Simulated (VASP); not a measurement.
Results of a calculation; reference values are marked as such.
# Does it matter? PREC in Mössbauer parameters

In 8 series on 8 materials only this choice changed; each option is compared with the first row's run of the same material. Wanted: quadrupole splitting within 0.02 mm/s; in other series: quadrupole splitting within 0.02 mm/s; hyperfine field within 0.5 T.

| PREC | Runs | Within half of the tolerance | Further off | No result | Median time against the first row |
|---|---|---|---|---|---|
| Accurate | 8 | 8 | 0 | 0 | 1 |
| Normal | 8 | 8 | 0 | 0 | 0.65 |

Times are compared on one kind of processor with the same number of cores, for runs of at least five seconds.

«Normal» saves the most among those that agree in at least nine runs of ten: its median run takes 0.65 of the first row's time. All of them give the same answer within the tolerance, so only the time decides.

Materials: AlFe, FeBiO₃, FeO, SnO, SnO₂, SnSe, SnSe₂, SnS₂.

Run times: 8 timed runs behind this (inputs of 2 to 12 atoms) took 3.4 to 82 min of wall time each (median 10 min), on 2 to 4 MPI ranks of various AMD EPYC and Intel Xeon processors. Launch command of the longest: `mpirun -np 4 vasp_std > vasp.out`. The hosts were shared with other jobs.
